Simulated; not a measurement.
NaFeO2:

```xyz
4
Lattice="1.5090 0.8712 5.3371 -1.5090 0.8712 5.3371 0.0000 -1.7424 5.3371" Properties=species:S:1:pos:R:3 pbc="T T T"
Fe    0.0000    0.0000    8.0056
Na    0.0000    0.0000    0.0000
O     0.0000    0.0000    3.7604
O     0.0000    0.0000   12.2508
```

The cell is a database's computed one.

```yaml
Program: an electronic-structure code
Task: single point
Functional: PBE
Potentials_or_basis: built-in PAW
Cutoff: "420 eV (not typed: the program's choice for these potentials)"
k_mesh: 10 × 10 × 10
Occupations: fermi-dirac, width 0.05 eV
Spin: collinear spin, ferromagnetic start
Starting_moments: "[3.0, 0.0, 0.0, 0.0] μB"
```

On this cell: pressure 5.3 GPa; largest force 0.166 eV/Å; net moment 4.85 μB per cell; site moments Fe +3.76; Na +0.01; O +0.36 μB; band gap on the k mesh none (metal or under the smearing width).

The same run follows on a disturbed copy (atoms moved at random, drawn with an rms of 0.05 Å):

```
CELL_PARAMETERS angstrom
1.50900 0.87122 5.33705
-1.50900 0.87122 5.33705
0.00000 -1.74245 5.33705
ATOMIC_POSITIONS crystal
Fe 0.48609 0.50312 0.51078
Na 0.99195 0.03709 0.96726
O 0.26708 0.21567 0.22563
O 0.76813 0.77898 0.75284
```

Task: What does the disturbed cell give?

Result: The energy (extrapolated to zero smearing) moves by +9.7 meV/atom; pressure 6.0 GPa; largest force 0.396 eV/Å; net moment 4.82 μB per cell; site moments Fe +3.70; Na +0.01; O +0.35 μB; band gap on the k mesh none (metal or under the smearing width).

Forces on the atoms (eV/Å):
```
Fe   0.129  0.190  0.159
Na   0.240 -0.113  0.207
O   -0.322 -0.008  0.021
O   -0.047 -0.070 -0.387
```

Stress tensor (GPa, compression positive):
```
5.84 1.33 0.05
1.33 5.65 0.32
0.05 0.32 6.39
```

Caveats: a cell with one magnetic atom can't hold antiferromagnetic order, which such compounds often take; semilocal functionals often make such compounds metallic where correlation or magnetic order opens a gap, which also shifts bond lengths.

Run times: of two timed runs behind this (PBE single point; inputs of 4 atoms), the shorter needed 24 s of wall time and the longer 2.6 min, on one thread of Intel Xeon at 2.3 GHz. Launch command: `dft run input.yaml --threads 1 --pin off --max-ram 3584MiB --backend cpu --events-out ev --progress --plain --runs-dir out`. The hosts were shared, and the program was a development build.
